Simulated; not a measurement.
# BN: short molecular dynamics

This session takes BN and sets out to follow short trajectories in a supercell.

Computed with an electronic-structure code (DFT PBE+D3(BJ), scalar-relativistic, plane waves, PAW, unless a step's input says otherwise).

## 1. The starting structure

Symmetry: R3m, No. 160, trigonal system. The conventional cell has a = 2.502 Å, b = 2.502 Å, c = 10.119 Å, α = 90.00°, β = 90.00°, γ = 120.00°. B (site symmetry 3m) is surrounded by 3 N at 1.44 Å. N (site symmetry 3m) has 3 B at 1.44 Å as nearest neighbours.

As a file:

```cif
data_structure
_symmetry_space_group_name_H-M 'P 1'
_symmetry_Int_Tables_number 1
_cell_length_a 5.0977
_cell_length_b 5.0977
_cell_length_c 6.6910
_cell_angle_alpha 102.191
_cell_angle_beta 102.191
_cell_angle_gamma 94.833
_cell_volume 164.60
loop_
_atom_site_label
_atom_site_type_symbol
_atom_site_fract_x
_atom_site_fract_y
_atom_site_fract_z
_atom_site_occupancy
B1 B 0.33377 0.66711 0.99989 1
B2 B 0.33377 0.33377 0.66656 1
B3 B 0.00044 0.00044 0.99989 1
B4 B 0.33377 0.00044 0.33322 1
B5 B 0.00044 0.66711 0.66656 1
B6 B 0.66711 0.33377 0.99989 1
B7 B 0.00044 0.33377 0.33322 1
B8 B 0.66711 0.00044 0.66656 1
B9 B 0.66711 0.66711 0.33322 1
N1 N 0.22298 0.55632 0.77759 1
N2 N 0.22298 0.22298 0.44425 1
N3 N 0.88965 0.88965 0.77759 1
N4 N 0.22298 0.88965 0.11092 1
N5 N 0.88965 0.55632 0.44425 1
N6 N 0.55632 0.22298 0.77759 1
N7 N 0.88965 0.22298 0.11092 1
N8 N 0.55632 0.88965 0.44425 1
N9 N 0.55632 0.55632 0.11092 1
```

It goes back to an entry of the Materials Project, which need not be the stable form.

No relaxation comes first: the listed cell is the starting point.

## 2. Reference: the perfect supercell

input.yaml reads:

```yaml
crystal:
  lattice:
    - [-3.7533653496, -0.7223354983, -3.3729344033]
    - [3.7533653496, -0.7223354983, -3.3729344033]
    - [0.0, -5.7786839866, 3.3729344033]
  atoms:
    - { symbol: B, position: [0.3337717333, 0.6671050667, 0.9998904] }
    - { symbol: B, position: [0.3337717333, 0.3337717333, 0.6665570667] }
    - { symbol: B, position: [0.0004384, 0.0004384, 0.9998904] }
    - { symbol: B, position: [0.3337717333, 0.0004384, 0.3332237333] }
    - { symbol: B, position: [0.0004384, 0.6671050667, 0.6665570667] }
    - { symbol: B, position: [0.6671050667, 0.3337717333, 0.9998904] }
    - { symbol: B, position: [0.0004384, 0.3337717333, 0.3332237333] }
    - { symbol: B, position: [0.6671050667, 0.0004384, 0.6665570667] }
    - { symbol: B, position: [0.6671050667, 0.6671050667, 0.3332237333] }
    - { symbol: "N", position: [0.2229842667, 0.5563176, 0.7775872667] }
    - { symbol: "N", position: [0.2229842667, 0.2229842667, 0.4442539333] }
    - { symbol: "N", position: [0.8896509333, 0.8896509333, 0.7775872667] }
    - { symbol: "N", position: [0.2229842667, 0.8896509333, 0.1109206] }
    - { symbol: "N", position: [0.8896509333, 0.5563176, 0.4442539333] }
    - { symbol: "N", position: [0.5563176, 0.2229842667, 0.7775872667] }
    - { symbol: "N", position: [0.8896509333, 0.2229842667, 0.1109206] }
    - { symbol: "N", position: [0.5563176, 0.8896509333, 0.4442539333] }
    - { symbol: "N", position: [0.5563176, 0.5563176, 0.1109206] }
  symmetry: { detect: false }
basis:
  ecutwfc: 420
kpoints:
  mp_grid: { grid: [2, 2, 2], shift: [0.5, 0.5, 0.5] }
hamiltonian:
  xc: pbe
  dispersion: d3bj
scf:
  occupations: { method: gaussian, width: 0.1 }
output:
  forces: true
  stress: true
  eigenvalues: true
```

On the command line:

```console
> dft run input.yaml --threads 4 --pin off --max-ram 5120MiB --backend cpu --events-out ev --progress --plain --runs-dir out
```

Standard output, shortened:

```text
Warning: RAYON_NUM_THREADS=4 ignored (pool sized by the plan → 4); use --threads N
[...]
Pseudopotentials: kind: paw
Pseudopotential: B, paw, valence charge 3, recommended cutoff 420 eV (normal), B.paw
Pseudopotential: N, paw, valence charge 5, recommended cutoff 420 eV (normal), N.paw
Functional definition: PBE
[...]
Crystal: 18 atoms, lattice volume = 164.604 Å³
Basis set: ecut = 420 eV, 3273 PW (Γ), exchange–correlation on 72×72×90 points (8 copies of the dense FFT grid, shifted against one another)
Bands: 54, of which v1, the nominal top of the filled ones, is band 36 counted from 1 (35 counted from 0)
Symmetry: 1 space group operations
k-points: 4 of 8 (time reversal used)
[...]
SCF iter   1: F=—  HF=-4884.188384 eV  |F-HF|=—  |Δ(HF+E_count)|=         —  Δρ=1.89e-3  dr2=2.57e-3  ethr=1.77e-3  ⟨swp⟩=6.8  Hψ=1015  notcnv=0  defer=4
[...]
SCF iter   6: F=-4884.196548 eV  HF=-4884.196548 eV  |F-HF|=8.20e-9  |Δ(HF+E_count)|=   1.58e-7  Δρ=5.27e-6  dr2=3.48e-8  ethr=1.39e-10  ⟨swp⟩=7.8  Hψ=746  notcnv=0
[...]
SCF converged after 6 iterations
Free energy (F): -4884.196548 eV
[...]
E sigma→0 (E₀):  -4884.196548 eV
Fermi energy:    6.919727 eV
[...]
--- Forces (eV/Å), atoms counted from 1 ---
  atom   1  B      0.00004917    -0.00567948    -0.00801090
  atom   2  B      0.00002348    -0.00575874    -0.00801435
  atom   3  B     -0.00004942    -0.00568908    -0.00801101
  atom   4  B     -0.00005798    -0.00577099    -0.00801398
  atom   5  B     -0.00000674    -0.00580396    -0.00801299
  atom   6  B     -0.00000057    -0.00568060    -0.00801294
  atom   7  B     -0.00003093    -0.00577488    -0.00801658
  atom   8  B     -0.00001663    -0.00568419    -0.00801509
[...]
--- Stress (GPa, compression-positive) ---
        1.579998       0.000001      -0.000000
        0.000001       1.847263       0.025827
       -0.000000       0.025827      -0.865739
  P = ⅓ Tr σ = 0.8538 GPa (8.538 kbar)
--- Band table (eV) ---
[...]
```

Wall time 2 s (4 threads of an Arm CPU, shared host); peak memory 0.41 GiB.

## 3. A trajectory at 800 K

30 steps of 6 fs with a Nosé–Hoover thermostat, velocities drawn for 800 K, at 1.02 times the reference volume.

Changes to input.yaml since step 2:

```diff
@@ -2,5 +2,5 @@
   lattice:
-    - [-3.7533653496, -0.7223354983, -3.3729344033]
-    - [3.7533653496, -0.7223354983, -3.3729344033]
-    - [0.0, -5.7786839866, 3.3729344033]
+    - [-3.7782227982, -0.7271193165, -3.3952723682]
+    - [3.7782227982, -0.7271193165, -3.3952723682]
+    - [0.0, -5.8169545323, 3.3952723682]
   atoms:
@@ -24,3 +24,2 @@
     - { symbol: "N", position: [0.5563176, 0.5563176, 0.1109206] }
-  symmetry: { detect: false }
 basis:
@@ -33,3 +32,5 @@
 scf:
-  occupations: { method: gaussian, width: 0.1 }
+  occupations: { method: fermi_dirac, width: 0.0689 }
+  lower_state_search: "off"
+  convergence: { dr2_threshold: 1.0e-07 }
 output:
@@ -37,2 +38,8 @@
   stress: true
-  eigenvalues: true
+md:
+  timestep: 6.0
+  n_steps: 30
+  ensemble: nvt_nose_hoover
+  temperature: 800.0
+  initial_velocities: maxwell_boltzmann
+  seed: 54911
```

On the command line:

```console
> dft run input.yaml --threads 4 --pin off --max-ram 5120MiB --backend cpu --events-out ev --progress --plain --runs-dir out
```

Standard output, shortened:

```text
Warning: md: disabling space-group detection — thermal motion breaks the input geometry's symmetry, so no spatial operation reduces the k-mesh or symmetrises the density; time reversal is kept, so that k and −k are solved as one point where they differ and the mesh holds both, and exact [...]
Warning: output.stress: scf.convergence.dr2_threshold = 1e-7 eV (the SCF's general default) is looser than the 1.8e-9 eV advised for a printed stress (1e-10 eV for each atom of the cell: 18). What an SCF threshold leaves in a stress goes as its square root, and in the free energy as the [...]
Warning: RAYON_NUM_THREADS=4 ignored (pool sized by the plan → 4); use --threads N
[...]
[... 4 set-up lines as earlier in the session ...]
[...]
Crystal: 18 atoms, lattice volume = 167.896 Å³
Basis set: ecut = 420 eV, 3313 PW (Γ), exchange–correlation on 72×72×96 points (8 copies of the dense FFT grid, shifted against one another)
Bands: 54, of which v1, the nominal top of the filled ones, is band 36 counted from 1 (35 counted from 0)
[... 1 set-up line as earlier in the session ...]
k-points: 4 of 8 (time reversal used)
[...]
SCF iter   1: F=—  HF=-4884.158803 eV  |F-HF|=—  |Δ(HF+E_count)|=         —  Δρ=2.07e-3  dr2=3.13e-3  ethr=1.77e-3  ⟨swp⟩=6.8  Hψ=1004  notcnv=0  defer=4
[...]
md step     0: t =     0.00 fs  T =   800.0 K  F+E_penalty+E_count = -4884.16659638 eV  E_kin = 1.757936 eV  conserved = -4882.40866040 eV  P_inst = -2.5454 GPa  (6 SCF iters)
[...]
md step     1: t =     6.00 fs  T =   336.4 K  F+E_penalty+E_count = -4882.39339777 eV  E_kin = 0.739115 eV  conserved = -4881.65466822 eV  P_inst = -0.4963 GPa  (9 SCF iters, 5 dispersion substeps)
[...]
SCF iter   3: F=—  HF=-4882.930701 eV  |F-HF|=—  |Δ(HF+E_count)|=   3.64e-2  Δρ=2.55e-3  dr2=7.23e-3  ethr=1.77e-4  ⟨swp⟩=2.5  Hψ=375  notcnv=0  defer=24
```

## 4. The output, continued: dynamics (nvt_nose_hoover) at 800 K, volume x 1.02

The log, continued, shortened:

```text
SCF iter   4: F=—  HF=-4882.929938 eV  |F-HF|=—  |Δ(HF+E_count)|=   7.63e-4  Δρ=7.36e-4  dr2=7.10e-4  ethr=1.00e-5  ⟨swp⟩=2.0  Hψ=319  notcnv=0  defer=24
[...]
md step     2: t =    12.00 fs  T =   415.0 K  F+E_penalty+E_count = -4882.93013747 eV  E_kin = 0.911965 eV  conserved = -4882.02201963 eV  P_inst = -2.5876 GPa  (8 SCF iters, 5 dispersion substeps)
[...]
md step     9: t =    54.00 fs  T =   442.3 K  F+E_penalty+E_count = -4882.73285519 eV  E_kin = 0.971922 eV  conserved = -4881.87878162 eV  P_inst = -2.6656 GPa  (9 SCF iters, 5 dispersion substeps)
[...]
md step    16: t =    96.00 fs  T =   498.3 K  F+E_penalty+E_count = -4882.65827782 eV  E_kin = 1.095001 eV  conserved = -4881.97077846 eV  P_inst = -2.8500 GPa  (9 SCF iters, 5 dispersion substeps)
[...]
Free energy (F): -4882.743416 eV
[...]
E sigma→0 (E₀):  -4882.743416 eV
Fermi energy:    6.705425 eV
[...]
--- Forces (eV/Å), atoms counted from 1 ---
  atom   1  B     -3.17512204     1.74194186     0.24031542
  atom   2  B      1.01648941    -3.20263314     0.12998860
  atom   3  B     -0.94482977    -1.18655561     1.19316957
  atom   4  B     -0.88471750    -0.76512010     0.76329835
  atom   5  B     -1.66165086    -1.51661479    -0.04375971
  atom   6  B      2.25292237     2.80987096     0.91411112
  atom   7  B     -0.33468795    -0.74921488    -0.63711705
  atom   8  B      0.47467607     0.90977051    -0.86585110
[...]
--- Stress (GPa, compression-positive) ---
       -6.642185       0.333466       0.487015
        0.333501      -6.416833      -0.419976
        0.487009      -0.419965      -1.463631
  P = ⅓ Tr σ = -4.8409 GPa (-48.409 kbar)
--- MD trajectory: 30 steps, t = 0.0 → 180.0 fs ---
  final state: T = 793.2 K   F+E_penalty+E_count = -4882.74341624 eV   E_kin = 1.742959 eV
  conserved energy: peak-to-peak 1.053e0 eV (5.851e-2 eV/atom) over 180.0 fs
```

Run time: 70 s. Hardware: 4 threads of an Arm CPU, shared host; peak memory 0.44 GiB.

## 5. Traces and frames

Step by step (energy changes from step 0; pressure with its kinetic part):

```
time (fs)  T (K)  potential (meV/atom)  conserved (meV/atom)  pressure (GPa)
      0.0    800                   0.0                  0.00            -2.5
      6.0    336                  98.5                 41.89            -0.5
     12.0    415                  68.7                 21.48            -2.6
     18.0    397                  77.6                 27.83            -2.8
     24.0    351                  81.7                 25.86            -3.2
     30.0    362                  89.2                 33.89            -2.9
     36.0    516                  70.7                 33.18            -3.7
     42.0    338                  94.8                 34.45            -3.0
     48.0    313                 101.1                 36.53            -3.1
     54.0    442                  79.7                 29.44            -2.7
     60.0    494                  76.9                 31.01            -2.4
     66.0    423                 100.4                 43.88            -1.0
     72.0    760                  39.5                 21.29            -2.3
     78.0    415                 107.1                 44.06            -1.0
     84.0    451                  85.4                 24.76            -2.2
     90.0    529                  86.7                 33.29            -2.2
     96.0    498                  83.8                 24.33            -2.9
    102.0    453                 111.4                 44.31            -1.9
    108.0    718                  75.8                 38.78            -3.3
    114.0    406                 118.4                 41.06            -2.6
    120.0    317                 133.2                 43.78            -4.1
    126.0    530                  95.0                 30.14            -4.2
    132.0    453                 134.4                 58.51            -2.9
    138.0    617                 103.0                 45.32            -1.6
    144.0    825                  70.4                 36.03            -2.0
    150.0    522                 126.3                 53.18            -0.3
    156.0    556                 103.1                 32.77            -1.4
    162.0    708                 101.1                 47.74            -0.8
    168.0    753                  84.1                 34.37            -1.4
    174.0    522                 137.8                 58.46            -1.0
    180.0    793                  79.1                 31.19            -3.7
```

Positions and forces at chosen times:

```xyz
18
Lattice="-3.778 -0.727 -3.395 3.778 -0.727 -3.395 0.000 -5.817 3.395" Properties=species:S:1:pos:R:3:forces:R:3 pbc="T T T" time_fs=120.0 T_K=317
B     1.223   -6.457   -0.032    0.042    0.818   -0.906
B    -0.067   -4.348   -0.215    0.438   -0.269    0.369
B     0.042   -5.921    3.469   -1.875    4.020   -0.131
B    -1.266   -2.044    0.064   -1.147   -4.102    0.135
B     2.576   -4.320   -0.173   -2.517   -1.274    0.041
B    -1.274   -6.696    0.071    4.672    5.121   -0.994
B     1.261   -2.155    0.099   -1.229   -3.064   -1.207
B    -2.495   -4.466    0.076    1.202    2.024   -0.618
B     0.025   -2.916   -3.291    0.543    0.536   -0.173
N     1.175   -5.037   -0.360    3.792   -0.067    1.244
N    -0.058   -2.896   -0.132    1.169    2.571    0.986
N     0.017   -5.860   -3.489    0.057   -0.454    0.492
N     2.454   -1.362   -3.261    2.845   -0.608   -0.233
N    -1.275   -3.603   -3.385    1.396   -0.708    0.134
N    -1.203   -5.213   -0.056   -3.264    1.490    0.557
N    -2.463   -1.474   -3.183   -4.304   -2.021    0.233
N     1.285   -3.617   -3.229   -0.132   -1.387   -0.652
N     0.048   -1.431   -3.405   -1.689   -2.624    0.724
18
Lattice="-3.778 -0.727 -3.395 3.778 -0.727 -3.395 0.000 -5.817 3.395" Properties=species:S:1:pos:R:3:forces:R:3 pbc="T T T" time_fs=180.0 T_K=793
B     1.304   -6.526    0.099   -3.175    1.742    0.240
B    -0.045   -4.294    0.144    1.016   -3.203    0.130
B     0.007   -5.788    3.230   -0.945   -1.187    1.193
B    -1.271   -2.152   -0.117   -0.885   -0.765    0.763
B     2.550   -4.316    0.130   -1.662   -1.517   -0.044
B    -1.277   -6.638   -0.110    2.253    2.810    0.914
B     1.262   -2.192    0.029   -0.335   -0.749   -0.637
B    -2.505   -4.412   -0.007    0.475    0.910   -0.866
B    -0.027   -2.926   -3.475    4.323    1.560   -0.102
N     1.234   -5.044    0.310    1.454    0.188   -1.202
N    -0.054   -2.898    0.145    1.748    2.205   -0.775
N    -0.015   -5.821   -3.342    1.040   -0.204   -0.372
N     2.469   -1.422   -3.492    3.563   -0.669   -0.560
N    -1.195   -3.622   -3.460   -4.345   -0.825    0.886
N    -1.227   -5.114   -0.035   -1.643   -0.829    0.104
N    -2.518   -1.501   -3.598   -1.164    0.622    0.284
N     1.279   -3.677   -3.574   -0.838    0.880    0.673
N     0.028   -1.455   -3.343   -0.882   -0.971   -0.631
```

Pair distribution functions g(r) over the second half, up to half the cell's height:

```
r (Å)   B-N  B-B  N-N
 1.25   0.0  0.0  0.0
 1.35   3.1  0.0  0.0
 1.45  14.1  0.0  0.0
 1.55   3.8  0.0  0.0
 1.65   0.1  0.0  0.0
 1.75   0.0  0.0  0.0
 1.85   0.0  0.0  0.0
 1.95   0.0  0.0  0.0
 2.05   0.0  0.0  0.0
 2.15   0.0  0.0  0.0
 2.25   0.0  0.0  0.0
 2.35   0.0  0.7  0.5
```

## 6. The last frame on a finer mesh

input.yaml reads:

```yaml
crystal:
  lattice:
    - [-3.7782227982, -0.7271193165, -3.3952723682]
    - [3.7782227982, -0.7271193165, -3.3952723682]
    - [0.0, -5.8169545323, 3.3952723682]
  atoms:
    - { symbol: B, position: [0.3130603743, 0.6582927518, 0.0005273172] }
    - { symbol: B, position: [0.3151841481, 0.3033629416, 0.6608489293] }
    - { symbol: B, position: [0.0184662324, 0.0203954601, 0.9902413258] }
    - { symbol: B, position: [0.3478982915, 0.0115451456, 0.3250559918] }
    - { symbol: B, position: [0.9753263353, 0.6501292302, 0.6638587078] }
    - { symbol: B, position: [0.6906106398, 0.352546511, 0.01072456] }
    - { symbol: B, position: [0.9966914894, 0.3306304167, 0.335953616] }
    - { symbol: B, position: [0.6694490472, 0.0065667199, 0.6739257194] }
    - { symbol: B, position: [0.682043809, 0.6748427167, 0.3333910359] }
    - { symbol: "N", position: [0.1815906099, 0.5081154626, 0.7809138592] }
    - { symbol: "N", position: [0.2095125993, 0.195243943, 0.44759541] }
    - { symbol: "N", position: [0.8842829627, 0.8802499816, 0.7800939755] }
    - { symbol: "N", position: [0.2389475549, 0.8925071712, 0.1030967933] }
    - { symbol: "N", position: [0.8877816121, 0.5715838841, 0.4403019462] }
    - { symbol: "N", position: [0.5577029864, 0.2329835473, 0.7803360444] }
    - { symbol: "N", position: [0.9189039651, 0.2524497073, 0.111615647] }
    - { symbol: "N", position: [0.5794471379, 0.9179747642, 0.4448942859] }
    - { symbol: "N", position: [0.5449962941, 0.5523802209, 0.1128998466] }
basis:
  ecutwfc: 420
kpoints:
  mp_grid: { grid: [6, 6, 4] }
hamiltonian:
  xc: pbe
  dispersion: d3bj
scf:
  occupations: { method: fermi_dirac, width: 0.0689 }
output:
  forces: true
  stress: true
  eigenvalues: true
  populations: true
```

On the command line:

```console
> dft run input.yaml --threads 4 --pin off --max-ram 5120MiB --backend cpu --events-out ev --progress --plain --runs-dir out
```

Standard output, shortened:

```text
Warning: RAYON_NUM_THREADS=4 ignored (pool sized by the plan → 4); use --threads N
[...]
[... 4 set-up lines as earlier in the session ...]
[...]
Crystal: 18 atoms, lattice volume = 167.896 Å³
Basis set: ecut = 420 eV, 3313 PW (Γ), exchange–correlation on 72×72×96 points (8 copies of the dense FFT grid, shifted against one another)
Bands: 54, of which v1, the nominal top of the filled ones, is band 36 counted from 1 (35 counted from 0)
[... 1 set-up line as earlier in the session ...]
Space group: P1 (ITA 1), of the structure as read, at distance tolerance 5.5e-5 Å
k-points: 76 of 144 (time reversal used)
[...]
  atom   5  B     -1.66632731    -1.51048390    -0.04452811
  atom   6  B      2.25749806     2.81424107     0.92434248
  atom   7  B     -0.33603082    -0.74249511    -0.63216654
  atom   8  B      0.47852335     0.91487877    -0.86043567
[...]
--- Stress (GPa, compression-positive) ---
       -6.474453       0.334640       0.485123
        0.334675      -6.541875      -0.444192
        0.485118      -0.444180      -1.228319
  P = ⅓ Tr σ = -4.7482 GPa (-47.482 kbar)
--- Band table (eV; the first three rows and the last of 76) ---
[...]
--- Löwdin populations: 18 sites ---
  site symbol       q [e]
     0      B      2.6120
     1      B      2.6227
     2      B      2.5765
     3      B      2.6011
     4      B      2.5969
     5      B      2.6042
     6      B      2.5753
     7      B      2.6133
     8      B      2.6147
     9      N      5.3537
    10      N      5.3368
    11      N      5.3351
    12      N      5.3367
    13      N      5.3345
    14      N      5.3420
    15      N      5.3345
    16      N      5.3445
    17      N      5.3430
  spilling = 0.007260 (of n_electrons = 72.000000)
```

Wall time 46 s (4 threads of an Arm CPU, shared host); peak memory 0.79 GiB.

Per atom:

```
atom  Löwdin electrons
  B1              2.61
  B2              2.62
  B3              2.58
  B4              2.60
  B5              2.60
  B6              2.60
  B7              2.58
  B8              2.61
  B9              2.61
 N10              5.35
 N11              5.34
 N12              5.34
 N13              5.34
 N14              5.33
 N15              5.34
 N16              5.33
 N17              5.34
 N18              5.34
```

The Löwdin counts miss 0.52 of the 72 electrons, which the atomic orbitals do not span, so they are no charges.

Against the trajectory's mesh the free energy moves by +1.4 meV/atom and the forces by up to 0.017 eV/Å.

## 7. Results

| quantity | value |
| --- | --- |
| mean temperature, second half (800 K run) | 575 K, spread 142 K |
| mean pressure, second half (800 K run) | -2.3 GPa |
| mean potential energy above the perfect cell (800 K run) | 104 meV/atom |
| mean square move, first to last frame (800 K run) | B 0.01, N 0.03 Å² |
| largest change of the conserved energy (800 K run) | 58.51 meV/atom |

**Reading.** Over the second half of the 800 K run the temperature averages 575 K, with a standard deviation of 142 K. The conserved energy moves by 58.51 meV/atom, 56.6 % of the kinetic energy at the starting temperature, which is large and points to too long a time step. Among the stored frames no atom gets farther than 0.4 Å from its first place (drift of the whole removed), against a shortest distance of 1.45 Å, so within this short run the atoms stay near their sites. The time step is far too long for these atoms, so these means are no properties of the system. The coarse mesh of the trajectory leaves force errors of up to 0.02 eV/Å.
